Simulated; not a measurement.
## AgI: consecutive steps of a trajectory

Method: DFT PBE, scalar-relativistic, plane waves, PAW. Settings: plane waves to 420 eV, k-mesh 2×2×2 (shifted by 0.5, 0.5, 0.5 steps), Fermi–Dirac smearing 0.1 eV. The mesh is coarse. No spin polarisation.

16 atoms, starting at 1.04 times the perfect crystal's volume (space group F-43m, the cell as given, not relaxed at this level); Nosé–Hoover thermostat at 1200 K, fixed cell; 20 steps of 6 fs. The run is short and not equilibrated. The time step is on the long side.

Positions in Å, velocities in 0.01 Å/fs, forces in eV/Å; dE is the potential energy from the first frame shown.

```xyz
16
Lattice="6.5582 0.0000 -6.5582 0.0000 6.5582 -6.5582 6.5582 6.5582 0.0000" Properties=species:S:1:pos:R:3:v100:R:3:forces:R:3 pbc="T T T" time_fs=42.00 dE_eV=0.0000 T_K=662
Ag    3.4630    3.1034   -6.7359    0.3669   -0.3862   -0.4375   -0.5658    0.2433   -0.1579
Ag    6.7210    6.6261   -6.4716    0.2986    0.1920    0.2063   -0.7285    0.2283    0.0024
Ag    3.2728    0.1528   -3.2117    0.0040    0.3329    0.1338    0.1499   -0.2349   -0.1842
Ag    6.4873    3.3234   -3.3320   -0.1686    0.0939   -0.1038   -0.0069   -0.0952    0.1863
Ag    0.1244    3.2355   -3.2703    0.2694   -0.0745    0.0131   -0.2066    0.2033   -0.0736
Ag    3.1751    6.5458   -3.3598   -0.2893   -0.0819   -0.1467   -0.3558   -0.3894    0.3356
Ag   -0.0778   -0.1016   -0.1797   -0.0387   -0.0561   -0.2879    1.2927    1.6437    1.2110
Ag    3.3085    3.2473   -0.1327    0.1093   -0.0402   -0.2343    0.3166    0.2875    0.6422
I     1.6752    1.6982   -1.5143    0.0497    0.1067    0.2559   -0.3553   -0.3311   -0.4177
I     5.0694    4.9266   -1.4377    0.1728   -0.1207    0.3008   -1.8077   -1.4808   -1.7456
I     1.5476    4.9317   -5.0814   -0.1749   -0.0074   -0.3317    0.3958   -0.3304    0.5468
I     4.8409    8.0958   -4.7364   -0.1441   -0.1786    0.3933    0.4221    0.5949   -0.3892
I     4.9658    1.7010   -5.0559    0.1162    0.0868   -0.2499    0.0535   -0.5432    0.7179
I     8.0253    4.9214   -4.9677   -0.2934   -0.0266   -0.0493    1.0437   -0.3393    0.6107
I     4.9366    4.9947   -8.0186    0.0461    0.2004    0.3429    0.0137    0.1783   -0.7294
I     8.0830    8.1646   -8.1454   -0.2412   -0.0436    0.0666    0.3387    0.3648   -0.5555
16
Lattice="6.5582 0.0000 -6.5582 0.0000 6.5582 -6.5582 6.5582 6.5582 0.0000" Properties=species:S:1:pos:R:3:v100:R:3:forces:R:3 pbc="T T T" time_fs=48.00 dE_eV=0.1813 T_K=576
Ag    3.4841    3.0805   -6.7624    0.3370   -0.3746   -0.4496   -0.6175    0.2611   -0.2062
Ag    6.7378    6.6380   -6.4592    0.2588    0.2059    0.2080   -0.8101    0.2474    0.0208
Ag    3.2733    0.1725   -3.2040    0.0126    0.3216    0.1243    0.1689   -0.2527   -0.1937
Ag    6.4772    3.3289   -3.3379   -0.1701    0.0889   -0.0937   -0.0132   -0.1070    0.2095
Ag    0.1403    3.2314   -3.2696    0.2592   -0.0636    0.0088   -0.2236    0.2159   -0.0878
Ag    3.1572    6.5403   -3.3680   -0.3113   -0.1041   -0.1289   -0.4051   -0.4210    0.3546
Ag   -0.0781   -0.1023   -0.1950    0.0333    0.0363   -0.2222    1.3904    1.8003    1.2872
Ag    3.3156    3.2454   -0.1458    0.1277   -0.0243   -0.1989    0.3448    0.3102    0.7186
I     1.6777    1.7042   -1.4995    0.0326    0.0911    0.2369   -0.4041   -0.3729   -0.4739
I     5.0773    4.9173   -1.4220    0.0883   -0.1919    0.2197   -1.9275   -1.6034   -1.8691
I     1.5376    4.9308   -5.1006   -0.1569   -0.0233   -0.3069    0.4313   -0.3639    0.6149
I     4.8328    8.0858   -4.7133   -0.1243   -0.1510    0.3768    0.4786    0.6513   -0.4221
I     4.9728    1.7055   -5.0699    0.1194    0.0612   -0.2167    0.0570   -0.5978    0.7935
I     8.0091    4.9193   -4.9699   -0.2452   -0.0433   -0.0205    1.1339   -0.3840    0.6625
I     4.9393    5.0070   -7.9989    0.0467    0.2100    0.3102    0.0032    0.1960   -0.7803
I     8.0690    8.1625   -8.1422   -0.2257   -0.0259    0.0398    0.3929    0.4206   -0.6284
16
Lattice="6.5582 0.0000 -6.5582 0.0000 6.5582 -6.5582 6.5582 6.5582 0.0000" Properties=species:S:1:pos:R:3:v100:R:3:forces:R:3 pbc="T T T" time_fs=54.00 dE_eV=0.2997 T_K=523
Ag    3.5034    3.0584   -6.7898    0.3053   -0.3629   -0.4651   -0.6501    0.2742   -0.2474
Ag    6.7520    6.6508   -6.4466    0.2154    0.2209    0.2114   -0.8699    0.2547    0.0493
Ag    3.2743    0.1914   -3.1968    0.0222    0.3099    0.1146    0.1860   -0.2684   -0.2010
Ag    6.4669    3.3341   -3.3432   -0.1721    0.0835   -0.0826   -0.0183   -0.1190    0.2277
Ag    0.1555    3.2279   -3.2692    0.2487   -0.0521    0.0038   -0.2381    0.2265   -0.1007
Ag    3.1378    6.5333   -3.3752   -0.3363   -0.1281   -0.1106   -0.4384   -0.4392    0.3613
Ag   -0.0738   -0.0973   -0.2063    0.1074    0.1335   -0.1555    1.3495    1.7998    1.2467
Ag    3.3238    3.2444   -0.1566    0.1473   -0.0078   -0.1597    0.3495    0.3105    0.7903
I     1.6791    1.7092   -1.4859    0.0136    0.0741    0.2158   -0.4372   -0.3992   -0.5236
I     5.0800    4.9036   -1.4113    0.0015   -0.2657    0.1358   -1.8891   -1.5557   -1.8657
I     1.5288    4.9289   -5.1182   -0.1377   -0.0409   -0.2797    0.4575   -0.3955    0.6703
I     4.8260    8.0776   -4.6912   -0.1023   -0.1214    0.3598    0.5192    0.6895   -0.4415
I     4.9801    1.7083   -5.0819    0.1226    0.0333   -0.1806    0.0473   -0.6377    0.8492
I     7.9959    4.9162   -4.9702   -0.1935   -0.0617    0.0104    1.2014   -0.4099    0.6910
I     4.9422    5.0199   -7.9813    0.0469    0.2207    0.2759   -0.0102    0.2049   -0.8161
I     8.0559    8.1615   -8.1406   -0.2083   -0.0058    0.0099    0.4410    0.4645   -0.6898
16
Lattice="6.5582 0.0000 -6.5582 0.0000 6.5582 -6.5582 6.5582 6.5582 0.0000" Properties=species:S:1:pos:R:3:v100:R:3:forces:R:3 pbc="T T T" time_fs=60.00 dE_eV=0.3504 T_K=506
Ag    3.5208    3.0370   -6.8183    0.2729   -0.3514   -0.4838   -0.6603    0.2819   -0.2770
Ag    6.7636    6.6645   -6.4338    0.1696    0.2366    0.2171   -0.9046    0.2487    0.0869
Ag    3.2759    0.2097   -3.1902    0.0329    0.2980    0.1047    0.2008   -0.2822   -0.2064
Ag    6.4565    3.3390   -3.3478   -0.1749    0.0776   -0.0708   -0.0214   -0.1312    0.2398
Ag    0.1701    3.2251   -3.2692    0.2379   -0.0402   -0.0019   -0.2506    0.2351   -0.1118
Ag    3.1168    6.5249   -3.3813   -0.3635   -0.1531   -0.0923   -0.4519   -0.4416    0.3555
Ag   -0.0652   -0.0863   -0.2137    0.1765    0.2275   -0.0937    1.1742    1.6383    1.1025
Ag    3.3333    3.2445   -0.1649    0.1669    0.0081   -0.1168    0.3233    0.2821    0.8584
I     1.6794    1.7131   -1.4736   -0.0066    0.0564    0.1929   -0.4487   -0.4046   -0.5658
I     5.0775    4.8854   -1.4057   -0.0806   -0.3344    0.0542   -1.6946   -1.3332   -1.7480
I     1.5211    4.9259   -5.1341   -0.1177   -0.0601   -0.2508    0.4728   -0.4243    0.7103
I     4.8205    8.0713   -4.6701   -0.0790   -0.0906    0.3429    0.5402    0.7070   -0.4467
I     4.9876    1.7095   -5.0916    0.1254    0.0039   -0.1427    0.0212   -0.6604    0.8816
I     7.9859    4.9119   -4.9686   -0.1393   -0.0812    0.0422    1.2453   -0.4121    0.6934
I     4.9450    5.0335   -7.9658    0.0465    0.2322    0.2406   -0.0259    0.2040   -0.8372
I     8.0440    8.1618   -8.1410   -0.1891    0.0161   -0.0226    0.4802    0.4923   -0.7353
16
Lattice="6.5582 0.0000 -6.5582 0.0000 6.5582 -6.5582 6.5582 6.5582 0.0000" Properties=species:S:1:pos:R:3:v100:R:3:forces:R:3 pbc="T T T" time_fs=66.00 dE_eV=0.3465 T_K=519
Ag    3.5362    3.0162   -6.8479    0.2409   -0.3404   -0.5050   -0.6468    0.2843   -0.2912
Ag    6.7724    6.6792   -6.4206    0.1226    0.2524    0.2256   -0.9126    0.2301    0.1309
Ag    3.2782    0.2272   -3.1842    0.0444    0.2860    0.0948    0.2131   -0.2944   -0.2101
Ag    6.4459    3.3434   -3.3517   -0.1782    0.0711   -0.0586   -0.0220   -0.1431    0.2447
Ag    0.1841    3.2231   -3.2695    0.2269   -0.0278   -0.0082   -0.2612    0.2420   -0.1206
Ag    3.0941    6.5149   -3.3863   -0.3921   -0.1784   -0.0747   -0.4436   -0.4271    0.3381
Ag   -0.0526   -0.0699   -0.2176    0.2347    0.3110   -0.0408    0.9039    1.3524    0.8966
Ag    3.3438    3.2454   -0.1706    0.1847    0.0218   -0.0700    0.2620    0.2211    0.9252
I     1.6783    1.7159   -1.4628   -0.0269    0.0390    0.1684   -0.4336   -0.3849   -0.6012
I     5.0703    4.8634   -1.4048   -0.1522   -0.3914   -0.0210   -1.3832   -0.9743   -1.5586
I     1.5146    4.9217   -5.1483   -0.0974   -0.0809   -0.2207    0.4762   -0.4491    0.7327
I     4.8165    8.0668   -4.6500   -0.0552   -0.0593    0.3267    0.5398    0.7031   -0.4383
I     4.9952    1.7088   -5.0990    0.1268   -0.0264   -0.1038   -0.0230   -0.6641    0.8886
I     7.9792    4.9064   -4.9651   -0.0833   -0.1005    0.0740    1.2659   -0.3886    0.6688
I     4.9477    5.0478   -7.9524    0.0455    0.2441    0.2050   -0.0430    0.1927   -0.8443
I     8.0332    8.1634   -8.1434   -0.1687    0.0390   -0.0573    0.5082    0.5000   -0.7612
16
Lattice="6.5582 0.0000 -6.5582 0.0000 6.5582 -6.5582 6.5582 6.5582 0.0000" Properties=species:S:1:pos:R:3:v100:R:3:forces:R:3 pbc="T T T" time_fs=72.00 dE_eV=0.3098 T_K=553
Ag    3.5497    2.9961   -6.8789    0.2104   -0.3300   -0.5280   -0.6097    0.2823   -0.2884
Ag    6.7783    6.6948   -6.4067    0.0756    0.2677    0.2372   -0.8943    0.2008    0.1769
Ag    3.2813    0.2440   -3.1788    0.0569    0.2740    0.0847    0.2226   -0.3054   -0.2122
Ag    6.4351    3.3475   -3.3548   -0.1819    0.0641   -0.0463   -0.0192   -0.1544    0.2413
Ag    0.1974    3.2218   -3.2702    0.2159   -0.0150   -0.0150   -0.2704    0.2471   -0.1269
Ag    3.0697    6.5035   -3.3903   -0.4210   -0.2032   -0.0582   -0.4135   -0.3965    0.3115
Ag   -0.0370   -0.0490   -0.2186    0.2786    0.3791    0.0012    0.5926    0.9982    0.6798
Ag    3.3554    3.2471   -0.1733    0.1989    0.0316   -0.0191    0.1647    0.1273    0.9936
I     1.6761    1.7178   -1.4534   -0.0462    0.0229    0.1425   -0.3887   -0.3378   -0.6322
I     5.0592    4.8385   -1.4082   -0.2095   -0.4319   -0.0881   -1.0121   -0.5394   -1.3489
I     1.5094    4.9162   -5.1606   -0.0771   -0.1031   -0.1901    0.4677   -0.4684    0.7362
I     4.8139    8.0641   -4.6309   -0.0317   -0.0284    0.3118    0.5180    0.6789   -0.4180
I     5.0028    1.7063   -5.1040    0.1262   -0.0570   -0.0649   -0.0849   -0.6490    0.8706
I     7.9759    4.8998   -4.9597   -0.0264   -0.1188    0.1047    1.2647   -0.3403    0.6195
I     4.9504    5.0628   -7.9412    0.0438    0.2560    0.1693   -0.0604    0.1715   -0.8381
I     8.0237    8.1665   -8.1479   -0.1475    0.0622   -0.0931    0.5229    0.4851   -0.7647
16
Lattice="6.5582 0.0000 -6.5582 0.0000 6.5582 -6.5582 6.5582 6.5582 0.0000" Properties=species:S:1:pos:R:3:v100:R:3:forces:R:3 pbc="T T T" time_fs=78.00 dE_eV=0.2615 T_K=597
Ag    3.5614    2.9766   -6.9113    0.1825   -0.3204   -0.5519   -0.5512    0.2775   -0.2685
Ag    6.7815    6.7113   -6.3921    0.0296    0.2821    0.2519   -0.8520    0.1643    0.2196
Ag    3.2851    0.2601   -3.1740    0.0700    0.2618    0.0746    0.2290   -0.3154   -0.2127
Ag    6.4241    3.3511   -3.3573   -0.1858    0.0565   -0.0343   -0.0121   -0.1647    0.2284
Ag    0.2100    3.2213   -3.2713    0.2046   -0.0017   -0.0222   -0.2784    0.2504   -0.1302
Ag    3.0436    6.4906   -3.3933   -0.4491   -0.2269   -0.0432   -0.3637   -0.3521    0.2794
Ag   -0.0192   -0.0244   -0.2174    0.3071    0.4295    0.0330    0.2870    0.6271    0.4934
Ag    3.3677    3.2492   -0.1729    0.2077    0.0357    0.0363    0.0359    0.0052    1.0664
I     1.6728    1.7187   -1.4456   -0.0632    0.0095    0.1152   -0.3134   -0.2631   -0.6622
I     5.0452    4.8116   -1.4154   -0.2509   -0.4536   -0.1473   -0.6346   -0.0867   -1.1598
I     1.5054    4.9093   -5.1711   -0.0573   -0.1267   -0.1598    0.4480   -0.4805    0.7205
I     4.8127    8.0633   -4.6126   -0.0093    0.0014    0.2985    0.4771    0.6373   -0.3890
I     5.0103    1.7020   -5.1068    0.1227   -0.0871   -0.0269   -0.1622   -0.6164    0.8295
I     7.9760    4.8922   -4.9526    0.0309   -0.1348    0.1333    1.2442   -0.2707    0.5497
I     4.9530    5.0785   -7.9321    0.0413    0.2675    0.1340   -0.0770    0.1409   -0.8201
I     8.0155    8.1709   -8.1545   -0.1259    0.0847   -0.1294    0.5233    0.4467   -0.7443
```

What is the next frame?

```xyz
16
Lattice="6.5582 0.0000 -6.5582 0.0000 6.5582 -6.5582 6.5582 6.5582 0.0000" Properties=species:S:1:pos:R:3:v100:R:3:forces:R:3 pbc="T T T" time_fs=84.00 dE_eV=0.2166 T_K=643
Ag    3.5716    2.9576   -6.9451    0.1582   -0.3116   -0.5760   -0.4746    0.2723   -0.2333
Ag    6.7819    6.7287   -6.3765   -0.0144    0.2953    0.2695   -0.7895    0.1242    0.2542
Ag    3.2897    0.2754   -3.1699    0.0839    0.2494    0.0646    0.2320   -0.3245   -0.2115
Ag    6.4128    3.3543   -3.3590   -0.1896    0.0484   -0.0233    0.0004   -0.1735    0.2046
Ag    0.2219    3.2216   -3.2728    0.1932    0.0118   -0.0297   -0.2857    0.2517   -0.1301
Ag    3.0158    6.4762   -3.3955   -0.4756   -0.2488   -0.0298   -0.2979   -0.2971    0.2457
Ag   -0.0001    0.0026   -0.2146    0.3211    0.4620    0.0567    0.0147    0.2723    0.3602
Ag    3.3804    3.2514   -0.1690    0.2096    0.0328    0.0969   -0.1138   -0.1357    1.1440
I     1.6685    1.7189   -1.4396   -0.0764   -0.0001    0.0861   -0.2093   -0.1632   -0.6951
I     5.0291    4.7840   -1.4259   -0.2769   -0.4563   -0.2001   -0.2898    0.3415   -1.0115
I     1.5025    4.9010   -5.1798   -0.0385   -0.1513   -0.1305    0.4186   -0.4839    0.6857
I     4.8128    8.0643   -4.5950    0.0112    0.0295    0.2870    0.4208    0.5824   -0.3549
I     5.0175    1.6958   -5.1073    0.1155   -0.1160    0.0095   -0.2506   -0.5692    0.7691
I     7.9796    4.8837   -4.9437    0.0880   -0.1479    0.1592    1.2071   -0.1855    0.4652
I     4.9554    5.0949   -7.9251    0.0382    0.2782    0.0994   -0.0918    0.1023   -0.7918
I     8.0086    8.1766   -8.1634   -0.1045    0.1055   -0.1652    0.5094    0.3858   -0.7003
```

Cost: 1 run of about 6.1 core-minutes (earlier runs that led there not counted), on Intel Xeon 6975P-C (Granite Rapids) (shared hosts).